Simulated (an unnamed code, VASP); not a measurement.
**TlCl in VASP and in the unnamed code**

```
CELL_PARAMETERS angstrom
3.83400 0.00000 0.00000
0.00000 3.83400 0.00000
0.00000 0.00000 3.83400
ATOMIC_POSITIONS crystal
Tl 0.00000 0.00000 0.00000
Cl 0.50000 0.50000 0.50000
```

Alike in both runs: task band structure; functional LDA; k mesh 5 × 5 × 5; occupations gaussian, width 0.05 eV; spin-orbit coupling, no magnetisation.

|  | VASP | unnamed code |
| --- | --- | --- |
| version | VASP 6.6.1 | unnamed code |
| potentials or method | VASP PAW LDA potentials, release 54 (Tl_d, Cl) | unnamed-code PAW |
| plane-wave cutoff (eV) | 520 | 420 |
| valence electrons in the cell | 20 | 20 |

VASP gave:

| Quantity | Value |
| --- | --- |
| gap on the k mesh at the Fermi level (eV) | 2.49 |
| least direct gap on the mesh (eV) | 2.61 |
| pressure (GPa) | -3.3 |

Question: Estimate the unnamed code's values.

Answer: gap on the k mesh at the Fermi level (eV): 2.40; least direct gap on the mesh (eV): 2.57; pressure (GPa): -3.4.

Caveats: the PAW data sets come from PBE, with cores solved anew for the run's functional, which leaves a small shift of forces and pressure (unnamed code).

Run times:

|  | VASP | unnamed code |
| --- | --- | --- |
| wall time | not given | 12 s |
| run on | 1 core | 2 threads |
| processor | Intel Xeon Platinum 8488C (Sapphire Rapids) | Intel Xeon at 2.5 GHz (Skylake/Cascade Lake) |
| launch command | `mpirun -np 1 vasp_ncl > vasp.out` | `dft run input.yaml --threads 2 --pin off --max-ram 5632MiB --backend cpu --events-out ev --progress --plain --runs-dir out` |

Each run was timed once on a shared host, so it is rough. A time includes anything else that the run computed. The unnamed code was a development build. These times show the scale of the cost.
